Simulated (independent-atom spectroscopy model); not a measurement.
GdCo₂Si₂: photoelectron survey

Material: GdCo₂Si₂, density 7.519 g/cm³ (from a DFT-relaxed cell). Peak areas are calculated for a homogeneous solid (computed cross sections, dipole angular factors, TPP-2M paths, tabulated binding energies of the elements, no chemical shifts). The TPP-2M gap parameter is set to 0, which shortens the paths if the solid is an insulator. Listed are full shells bound by more than 14 eV, with kinetic energy above 150 eV and area above 1 % of the strongest (a doublet is listed only if both partners pass the cuts on binding and kinetic energy, and then whole if its stronger partner passes 1 %); Auger lines and the 2s levels of N, O and F are left out, and shallow levels are bands in real solids.

Conditions: photon energy 1486.7 eV, 60° between source and analyser.

Peaks as binding energy (eV) (assignment, relative intensity): 20.0 (Gd 5p, 6.0), 36.0 (Gd 5s, 2.0), 58.9 (Co 3p3/2, 17.4), 59.9 (Co 3p1/2, 9.0), 99.2 (Si 2p3/2, 7.0), 99.8 (Si 2p1/2, 3.6), 101.0 (Co 3s, 11.3), 142.6 (Gd 4d, 67.1), 149.7 (Si 2s, 12.9), 271.0 (Gd 4p3/2, 23.7), 286.0 (Gd 4p1/2, 10.6), 378.6 (Gd 4s, 8.8), 778.1 (Co 2p3/2, 99.9), 793.2 (Co 2p1/2, 50.9), 925.1 (Co 2s, 35.1), 1189.6 (Gd 3d5/2, 100.0), 1221.9 (Gd 3d3/2, 64.3).
